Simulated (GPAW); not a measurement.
CdSe (Cadmoselite):

```
Cd Se
1.0
     4.30000    0.00000    0.00000
    -2.15000    3.72391    0.00000
     0.00000    0.00000    7.02000
Cd Se
2 2
Direct
  0.66667 0.33333 0.50000
  0.33333 0.66667 0.00000
  0.66667 0.33333 0.88500
  0.33333 0.66667 0.38500
```

```yaml
Program: GPAW 26.7.0
Task: relaxation of cell and atoms
Functional: BLYP
Dispersion: D4
Potentials_or_basis: PAW data sets generated in the run's folder for this functional
Cutoff: 600 eV
Basis: pw
k_mesh: 5 × 5 × 3
Occupations: fermi-dirac, width 0.05 eV
Spin: no spin polarisation
```

At the start: pressure 1.7 GPa; volume 28.10 Å³/atom.

Question: Where does the relaxation end?

Answer: Over 5 steps the energy falls by 9.7 meV/atom and the volume is 29.01 Å³/atom (+3.2 %); space group P6_3mc (No. 186, to 0.05 Å).

The path:
```csv
step,energy change (eV),largest force (eV/Å),pressure (GPa),volume (Å³)
1,0.0000,0.3067,1.71,112.41
2,-0.0098,0.2609,1.50,112.77
3,-0.0369,0.0296,0.40,115.02
4,-0.0373,0.0246,0.35,115.13
5,-0.0390,0.0118,-0.04,116.06
```

Final structure:
```yaml
crystal:
  lattice:
    - [4.35321, 0.00000, 0.00000]
    - [-2.17661, 3.76999, 0.00000]
    - [0.00000, 0.00000, 7.07172]
  atoms:
    - { symbol: Cd, position: [0.66667, 0.33333, 0.50415] }
    - { symbol: Cd, position: [0.33333, 0.66667, 0.00414] }
    - { symbol: Se, position: [0.66667, 0.33333, 0.88085] }
    - { symbol: Se, position: [0.33333, 0.66667, 0.38086] }
```

Caveat: the real-space grid changes only in steps as the cell moves.

The BLYP+D4 cell relaxation behind this (4 atoms in its input) took 99 s on one thread of Arm Neoverse V1. The host was shared with other jobs.
